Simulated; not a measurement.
Take a crystal in which Pd has been replaced by Ni on all its sites, with the cell rescaled by a rough guess (in some cases also distorted within its space group) and nothing relaxed:

```yaml
crystal:
  lattice:
    - [2.87896, 0.00000, 0.00000]
    - [0.00000, 2.87896, 0.00000]
    - [0.00000, 0.00000, 2.87896]
  atoms:
    - { symbol: Al, position: [0.00000, 0.00000, 0.00000] }
    - { symbol: Ni, position: [0.50000, 0.50000, 0.50000] }
```

These are results of DFT PBEsol, scalar-relativistic, plane waves, PAW, not measurements.

Plane waves to 420 eV, a k mesh through Γ of 14×14×14 on the computed 2-atom cell and Gaussian smearing (0.10 eV); no spin polarisation.

Q: Will this cell want to expand or contract, and how hard?

A: The pressure is -2.9 GPa (positive in compression), so the cell would contract.

Q: Is it a metal on this mesh?

A: Yes, a band crosses the Fermi level.

Q: What is its energy against the elements in their standard states?

A: -0.668 eV/atom at this unrelaxed geometry, with the elements in the same functional.

Timing: 3 timed runs behind this needed 0.42 to 17 s of wall time each, on 1 to 4 threads (processor not recorded). Of these: PBEsol single point, 6.5 s on one thread. The program was a development build.
